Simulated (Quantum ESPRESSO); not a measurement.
# AgAu (P-6m2) in Quantum ESPRESSO: single point with PBEsol

Aim: the single point of AgAu with PBEsol.

Everything below comes from runs of Quantum ESPRESSO 7.5. Logs are shortened: lines on timing, memory, paths and dates and some standing lists are left out, and cuts for length are marked.

**1. Starting point**

It takes space group P-6m2 (No. 187, hexagonal). Conventional cell: a = 2.935 Å, b = 2.935 Å, c = 4.697 Å, α = 90.00°, β = 90.00°, γ = 120.00°. Au (site symmetry -6m2) has 6 Ag at 2.90 Å and 6 Au at 2.94 Å as nearest neighbours. Around Ag (site symmetry -6m2) lie 6 Au at 2.90 Å and 6 Ag at 2.94 Å.

The cell comes from a database or a generator and needn't be the stable form of this composition.

**2. Single point, PBEsol**

run.py reads:

```python
import numpy as np
from ase.calculators.espresso import Espresso, EspressoProfile
from ase.io import read

atoms = read('AgAu.xyz')

input_data = {
    'control': {'calculation': 'scf', 'prefix': 'pwscf', 'outdir': './tmp', 'tprnfor': True, 'tstress': True, 'disk_io': 'nowf'},
    'system': {'ecutwfc': 56.0, 'ecutrho': 448.0, 'nbnd': 22, 'occupations': 'smearing', 'smearing': 'fd', 'degauss': 0.00367493},
    'electrons': {'conv_thr': 4e-10, 'electron_maxstep': 120, 'mixing_beta': 0.5},
}
pseudopotentials = {'Au': 'au_pbesol_v1.uspp.F.UPF', 'Ag': 'ag_pbesol_v1.4.uspp.F.UPF'}
profile = EspressoProfile(command='mpirun -n 2 pw.x -nk 2', pseudo_dir='pseudo')
dft = Espresso(profile=profile, input_data=input_data, pseudopotentials=pseudopotentials, kpts=(10, 10, 6), koffset=(0, 0, 0))
atoms.calc = dft

print(f'energy {atoms.get_potential_energy():.8f} eV')
print('forces (eV/A)')
print(np.round(atoms.get_forces(), 6))
print('stress (eV/A^3, Voigt)')
print(np.round(atoms.get_stress(), 8))
print(f'Fermi level {dft.get_fermi_level():.4f} eV')
```

AgAu.xyz reads:

```xyz
2
Lattice="2.9351665953 0.0000000000 0.0000000000 -1.4675832977 2.5419288359 0.0000000000 0.0000000000 0.0000000000 4.6969050500" Properties=species:S:1:pos:R:3 pbc="T T T"
Au     1.4675832978      0.8473096119      0.0000000000
Ag     0.0000000000      0.0000000000      2.3484525250
```

Potentials or basis: GBRV 1.5 PBEsol.

Command:

```bash
$ OMP_NUM_THREADS=1 python run.py
```

The program printed:

```text
energy -5582.48766883 eV
forces (eV/A)
[[0. 0. 0.]
 [0. 0. 0.]]
stress (eV/A^3, Voigt)
[ 0.03672722  0.03672722  0.02405665 -0.         -0.          0.        ]
Fermi level 15.5898 eV
```

espresso.pwi:

```text
&CONTROL
   calculation      = 'scf'
   tstress          = .true.
   tprnfor          = .true.
   outdir           = './tmp'
   prefix           = 'pwscf'
   disk_io          = 'nowf'
   pseudo_dir       = 'pseudo'
/
&SYSTEM
   nbnd             = 22
   ecutwfc          = 56.0
   ecutrho          = 448.0
   occupations      = 'smearing'
   degauss          = 0.00367493
   smearing         = 'fd'
   ntyp             = 2
   nat              = 2
   ibrav            = 0
/
&ELECTRONS
   electron_maxstep = 120
   conv_thr         = 4e-10
   mixing_beta      = 0.5
/
&IONS
/
&CELL
/
&FCP
/
&RISM
/
ATOMIC_SPECIES
Au 196.966569 au_pbesol_v1.uspp.F.UPF
Ag 107.8682 ag_pbesol_v1.4.uspp.F.UPF

K_POINTS automatic
10 10 6  0 0 0

CELL_PARAMETERS angstrom
2.93516659530000 0.00000000000000 0.00000000000000
-1.46758329770000 2.54192883590000 0.00000000000000
0.00000000000000 0.00000000000000 4.69690505000000

ATOMIC_POSITIONS angstrom
Au 1.4675832978 0.8473096119 0.0000000000  
Ag 0.0000000000 0.0000000000 2.3484525250
```

espresso.pwo:

```text
This program is part of the open-source Quantum ESPRESSO suite
     for quantum simulation of materials; please cite
         "P. Giannozzi et al., J. Phys.:Condens. Matter 21 395502 (2009);
         "P. Giannozzi et al., J. Phys.:Condens. Matter 29 465901 (2017);
         "P. Giannozzi et al., J. Chem. Phys. 152 154105 (2020);
     in publications or presentations arising from this work. More details at

Warning: card &CELL ignored
Warning: card &FCP ignored
Warning: card &RISM ignored

     Message from routine setup:
     using ibrav=0 with symmetry is DISCOURAGED, use correct ibrav instead

     K-points division:     npool     =       2
     Subspace diagonalization in iterative solution of the eigenvalue problem:
     a serial algorithm will be used

     G-vector sticks info
     --------------------
     sticks:   dense  smooth     PW     G-vecs:    dense   smooth      PW
     Sum         955     475    151                37913    13345    2297

     Using Slab Decomposition

     bravais-lattice index     =            0
     lattice parameter (alat)  =       5.5467  a.u.
     unit-cell volume          =     236.4855 (a.u.)^3
     number of atoms/cell      =            2
     number of atomic types    =            2
     number of electrons       =        30.00
     number of Kohn-Sham states=           22
     kinetic-energy cutoff     =      56.0000  Ry
     charge density cutoff     =     448.0000  Ry
     scf convergence threshold =      4.0E-10
     mixing beta               =       0.5000
     number of iterations used =            8  plain     mixing
     Exchange-correlation= SLA  PW   PSX  PSC
                           (   1   4  10   8   0   0   0)

     celldm(1)=   5.546661  celldm(2)=   0.000000  celldm(3)=   0.000000
     celldm(4)=   0.000000  celldm(5)=   0.000000  celldm(6)=   0.000000

     crystal axes: (cart. coord. in units of alat)
               a(1) = (   1.000000   0.000000   0.000000 )
               a(2) = (  -0.500000   0.866025   0.000000 )
               a(3) = (   0.000000   0.000000   1.600218 )

     reciprocal axes: (cart. coord. in units 2 pi/alat)
               b(1) = (  1.000000  0.577350 -0.000000 )
               b(2) = (  0.000000  1.154701  0.000000 )
               b(3) = (  0.000000 -0.000000  0.624915 )

     PseudoPot. # 1 for Au read from file:
     au_pbesol_v1.uspp.F.UPF
     Pseudo is Ultrasoft + core correction, Zval = 11.0
     Generated by new atomic code, or converted to UPF format
     Using radial grid of  985 points,  7 beta functions with:
                l(1) =   0
                l(2) =   0
                l(3) =   1
                l(4) =   1
                l(5) =   2
                l(6) =   2
                l(7) =   3
     Q(r) pseudized with  6 coefficients,  rinner =    1.900   1.900   1.900
                                                       1.900   1.900   1.900
                                                       1.900

     PseudoPot. # 2 for Ag read from file:
     ag_pbesol_v1.4.uspp.F.UPF
     Pseudo is Ultrasoft + core correction, Zval = 19.0
     Generated by new atomic code, or converted to UPF format
     Using radial grid of  887 points,  6 beta functions with:
                l(1) =   0
                l(2) =   0
                l(3) =   1
                l(4) =   1
                l(5) =   2
                l(6) =   2
     Q(r) pseudized with  6 coefficients,  rinner =    1.300   1.300   1.300
                                                       1.300   1.300

     atomic species   valence    mass     pseudopotential
     Au               11.00   196.96657     Au( 1.00)
     Ag               19.00   107.86820     Ag( 1.00)

     12 Sym. Ops. (no inversion) found

   Cartesian axes

     site n.     atom                  positions (alat units)
         1        Au     tau(   1) = (   0.5000000   0.2886751   0.0000000  )
         2        Ag     tau(   2) = (   0.0000000   0.0000000   0.8001088  )

     number of k points=    56  Fermi-Dirac smearing, width (Ry)=  0.0037
                       cart. coord. in units 2pi/alat
        k(    1) = (   0.0000000   0.0000000   0.0000000), wk =   0.0033333
        k(    2) = (   0.0000000   0.0000000   0.1041525), wk =   0.0066667
        k(    3) = (   0.0000000   0.0000000   0.2083050), wk =   0.0066667
        k(    4) = (   0.0000000   0.0000000  -0.3124575), wk =   0.0033333
        k(    5) = (   0.0000000   0.1154701   0.0000000), wk =   0.0200000
        k(    6) = (   0.0000000   0.1154701   0.1041525), wk =   0.0400000
[... 48 lines left out ...]
        k(   55) = (   0.3000000   0.5196152   0.2083050), wk =   0.0400000
        k(   56) = (   0.3000000   0.5196152  -0.3124575), wk =   0.0200000

     Dense  grid:    37913 G-vectors     FFT dimensions: (  40,  40,  60)

     Smooth grid:    13345 G-vectors     FFT dimensions: (  27,  27,  45)

     Check: negative core charge=   -0.000002

     Initial potential from superposition of free atoms

     starting charge      29.4998, renormalised to      30.0000
     Starting wfcs are   22 randomized atomic wfcs

     Self-consistent Calculation

     iteration #  1     ecut=    56.00 Ry     beta= 0.50
     Davidson diagonalization with overlap
     ethr =  1.00E-02,  avg # of iterations =  5.0

     total energy              =    -410.00003432 Ry
     estimated scf accuracy    <       0.86695089 Ry

     iteration #  2     ecut=    56.00 Ry     beta= 0.50
     Davidson diagonalization with overlap
     ethr =  2.89E-03,  avg # of iterations =  2.0

     total energy              =    -410.25644303 Ry
     estimated scf accuracy    <       0.23241936 Ry

     iteration #  3     ecut=    56.00 Ry     beta= 0.50
     Davidson diagonalization with overlap
     ethr =  7.75E-04,  avg # of iterations =  2.0
[... 29 lines left out ...]
     total energy              =    -410.30531133 Ry
     estimated scf accuracy    <       0.00000108 Ry

     iteration #  8     ecut=    56.00 Ry     beta= 0.50
     Davidson diagonalization with overlap
     ethr =  3.59E-09,  avg # of iterations =  2.0

     total energy              =    -410.30531164 Ry
     estimated scf accuracy    <       0.00000010 Ry

     iteration #  9     ecut=    56.00 Ry     beta= 0.50
     Davidson diagonalization with overlap
     ethr =  3.23E-10,  avg # of iterations =  2.2

     End of self-consistent calculation

          k = 0.0000 0.0000 0.0000 (  1725 PWs)   bands (ev):

   -76.0827 -39.5807 -39.5300 -39.5300   6.8970   9.1950  11.1615  11.1615
    11.1833  11.5320  11.5320  11.7512  11.7512  13.1737  13.1737  15.1874
    19.1696  30.4849  32.9736  33.1700  33.1936  33.1936

          k = 0.0000 0.0000 0.1042 (  1713 PWs)   bands (ev):

   -76.0826 -39.5808 -39.5300 -39.5300   7.1027   9.2463  11.0941  11.0941
    11.1237  11.4251  11.4251  11.9566  11.9566  13.1562  13.1562  13.9534
    20.8086  30.2666  32.2151  33.1884  33.1885  33.2812

          k = 0.0000 0.0000 0.2083 (  1689 PWs)   bands (ev):

   -76.0826 -39.5810 -39.5300 -39.5300   7.6273   9.3529  11.0192  11.0339
    11.0339  11.2518  11.2518  12.2168  12.2981  12.2981  13.0751  13.0751
    23.7999  29.6705  30.9258  32.0954  33.3401  33.3401
[... 91 lines left out ...]
          k = 0.0000 0.4619 0.2083 (  1664 PWs)   bands (ev):

   -76.0743 -39.6241 -39.5697 -39.5540   9.1222   9.6454  10.1790  10.4551
    11.4759  11.9968  12.4766  12.8816  13.1617  13.5587  13.8913  16.7167
    20.4938  22.8296  27.1884  27.6988  30.1805  31.1905

          k = 0.0000 0.4619-0.3125 (  1668 PWs)   bands (ev):

   -76.0743 -39.6241 -39.5698 -39.5540   9.2004   9.5093  10.2263  10.3044
    11.7945  12.1716  12.5372  12.8098  12.8619  13.5575  14.6864  15.4108
    21.0698  22.0213  29.0212  29.2453  29.4654  29.6687

          k = 0.0000-0.5774 0.0000 (  1654 PWs)   bands (ev):

   -76.0734 -39.6341 -39.5686 -39.5565   9.2315   9.6095   9.7477  10.9947
    11.4828  11.6756  12.0112  12.8118  13.3899  13.7861  15.7094  16.9729
    22.0270  22.8335  24.1564  25.6409  26.8280  30.9218

          k = 0.0000-0.5774 0.1042 (  1670 PWs)   bands (ev):

   -76.0734 -39.6341 -39.5686 -39.5565   9.1475   9.4727  10.1561  10.7662
    11.1143  11.7574  12.7665  12.8011  13.2005  13.7907  15.6470  16.9295
    20.8948  21.8962  26.0372  26.0646  27.5413  31.1044

          k = 0.0000-0.5774 0.2083 (  1672 PWs)   bands (ev):

   -76.0734 -39.6340 -39.5686 -39.5565   9.0691   9.5393  10.1533  10.3726
    11.4486  12.1718  12.6174  12.9023  13.3615  13.7934  15.6751  16.7344
    19.4969  20.9363  27.2085  28.4885  28.8637  30.7188

          k = 0.0000-0.5774-0.3125 (  1668 PWs)   bands (ev):

   -76.0734 -39.6340 -39.5685 -39.5565   9.1382   9.4158  10.1564  10.2329
    11.7934  12.2358  12.7744  12.8695  13.1591  13.7936  16.1160  16.3159
    18.9624  20.5333  28.4970  29.2715  29.5443  29.7745

          k = 0.1000 0.1732 0.0000 (  1689 PWs)   bands (ev):

   -76.0802 -39.5774 -39.5573 -39.5378   7.7269   9.6570  10.7080  11.2654
    11.3261  11.4382  11.5838  11.6568  12.0816  12.1480  13.2480  17.3763
    19.2956  28.2209  28.5302  32.6971  32.9348  33.4549

          k = 0.1000 0.1732 0.1042 (  1680 PWs)   bands (ev):

   -76.0802 -39.5775 -39.5573 -39.5378   7.9146   9.7339  10.7320  11.0285
    11.2062  11.4012  11.6339  11.7647  12.1015  12.2182  13.2046  15.8609
    21.2769  28.4237  28.6988  31.8731  32.1290  33.6114

          k = 0.1000 0.1732 0.2083 (  1675 PWs)   bands (ev):
[... 167 lines left out ...]
          k = 0.3000 0.5196 0.2083 (  1671 PWs)   bands (ev):

   -76.0725 -39.6120 -39.5926 -39.5672   9.9557  10.0471  10.4504  10.6432
    11.1068  11.3638  11.8840  12.3170  12.9189  13.2942  17.5695  19.6022
    20.1358  21.1704  22.8770  23.6853  29.6410  31.2766

          k = 0.3000 0.5196-0.3125 (  1664 PWs)   bands (ev):

   -76.0725 -39.6120 -39.5926 -39.5672   9.9457  10.0342  10.6162  10.6591
    11.1886  11.2552  11.9091  11.9878  12.9880  13.3350  18.4459  18.6850
    20.3528  21.9194  22.3365  22.3369  31.3973  31.7870

     the Fermi energy is    15.5898 ev

!    total energy              =    -410.30531166 Ry
     estimated scf accuracy    <          1.7E-10 Ry
     smearing contrib. (-TS)   =      -0.00054612 Ry
     internal energy E=F+TS    =    -410.30476554 Ry

     The total energy is F=E-TS. E is the sum of the following terms:
     one-electron contribution =    -139.77536682 Ry
     hartree contribution      =      92.35093879 Ry
     xc contribution           =     -90.64268666 Ry
     ewald contribution        =    -272.23765084 Ry

     convergence has been achieved in   9 iterations

     Forces acting on atoms (cartesian axes, Ry/au):

     atom    1 type  1   force =     0.00000000    0.00000000    0.00000000
     atom    2 type  2   force =     0.00000000    0.00000000    0.00000000

     Total force =     0.000000     Total SCF correction =     0.000000

     Computing stress (Cartesian axis) and pressure

          total   stress  (Ry/bohr**3)                   (kbar)     P=      -52.08
  -0.00040001  -0.00000000   0.00000000          -58.84       -0.00        0.00
  -0.00000000  -0.00040001   0.00000000           -0.00      -58.84        0.00
   0.00000000   0.00000000  -0.00026201            0.00        0.00      -38.54

=------------------------------------------------------------------------------=
   JOB DONE.
=------------------------------------------------------------------------------=
```

Wall time 20 s (2 MPI ranks of Arm Neoverse V2, shared host); peak memory 0.38 GiB.

What came out:

| Item | Value |
| --- | --- |
| Free energy | -5582.4882 eV |
| Pressure | -5.2 GPa |
| Band gap on the k mesh | none (metal or under the smearing width) |

Stress tensor (GPa, compression positive):
```
-5.88  0.00  0.00
 0.00 -5.88  0.00
 0.00  0.00 -3.85
```

**3. The reference run**

An earlier run on the cell as given: functional PBEsol; potentials or basis GBRV 1.5 PBEsol; cutoff 762 eV; density cutoff 6095 eV; k mesh 10 × 10 × 6; occupations fermi-dirac, width 0.05 eV; no spin polarisation.

* Pressure: -5.2 GPa
* Band gap on the k mesh: none (metal or under the smearing width)
